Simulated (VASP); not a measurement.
The system is Sr3SnO.

```
Sn Sr O
1.0
     5.12000    0.00000    0.00000
     0.00000    5.12000    0.00000
     0.00000    0.00000    5.12000
Sn Sr O
1 3 1
Direct
  0.00000 0.00000 0.00000
  0.50000 0.50000 0.00000
  0.50000 0.00000 0.50000
  0.00000 0.50000 0.50000
  0.50000 0.50000 0.50000
```

| Quantity | Value |
| --- | --- |
| Program | VASP 6.6.1 |
| Task | relaxation of cell and atoms |
| Functional | PBE |
| Potentials or basis | VASP PAW PBE potentials, release 64 (Sn, Sr_sv, O) |
| Cutoff | 580 eV |
| k mesh | 5 × 5 × 5 |
| Occupations | fermi-dirac, width 0.05 eV |
| Spin | no spin polarisation |

At the start: pressure 1.7 GPa; volume 26.84 Å³/atom.

How do energy, volume and symmetry change on relaxing?

Over 3 steps the energy falls by 5.1 meV/atom and the volume is 27.83 Å³/atom (+3.7 %); space group Pm-3m (No. 221, to 0.05 Å).

Step by step:
```tsv
step	energy change (eV)	largest force (eV/Å)	pressure (GPa)	volume (Å³)
1	0.0000	0.0000	1.71	134.22
2	-0.0249	0.0000	-0.22	139.85
3	-0.0254	0.0000	0.00	139.14
```

Final structure:
```
Sn Sr O
1.0
     5.18180    0.00000    0.00000
     0.00000    5.18180    0.00000
     0.00000    0.00000    5.18180
Sn Sr O
1 3 1
Direct
  0.00000 0.00000 0.00000
  0.50000 0.50000 0.00000
  0.50000 0.00000 0.50000
  0.00000 0.50000 0.50000
  0.50000 0.50000 0.50000
```

The PBE cell relaxation behind this (5 atoms in its input) took 2.2 min of wall time on one MPI rank of Intel Xeon Platinum 8259CL (Skylake/Cascade Lake). Command: `mpirun -np 1 vasp_std > vasp.out`. The host was shared with other jobs.
